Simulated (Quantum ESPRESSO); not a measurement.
Crystal: LaS.

```
CELL_PARAMETERS angstrom
0.00000 2.92700 2.92700
2.92700 0.00000 2.92700
2.92700 2.92700 0.00000
ATOMIC_POSITIONS crystal
La 0.00000 0.00000 0.00000
S 0.50000 0.50000 0.50000
```

Base run:

```yaml
Program: Quantum ESPRESSO 7.5
Functional: r2SCAN
Potentials_or_basis: SG15 PBE 1.2
Cutoff: 952 eV
Density_cutoff: 3810 eV
k_mesh: 6 × 6 × 6
Occupations: fermi-dirac, width 0.05 eV
Spin: no spin polarisation
```

Its results: band gap on the k mesh none (metal or under the smearing width); pressure 1.5 GPa.

**Question.** The run is repeated on the same cell with these changes: functional from r2SCAN to PBE. What comes out?

**Answer.** Band gap on the k mesh none (metal or under the smearing width); pressure 1.1 GPa.

Caveats: the potentials were made for another functional, which shifts forces and pressure (some runs); some levels on the path didn't converge (some runs); spin-orbit coupling is left out, which moves the levels of the heavy elements (some runs).

Wall-clock times with 2 atoms in the input: PBE single point, 9.5 s on 4 MPI ranks of Intel Xeon Platinum 8488C (Sapphire Rapids); r2SCAN band structure, 7.4 min on 2 MPI ranks of Arm Neoverse V2. Each time covers all that its run computed. The hosts were shared, so the times are rough.
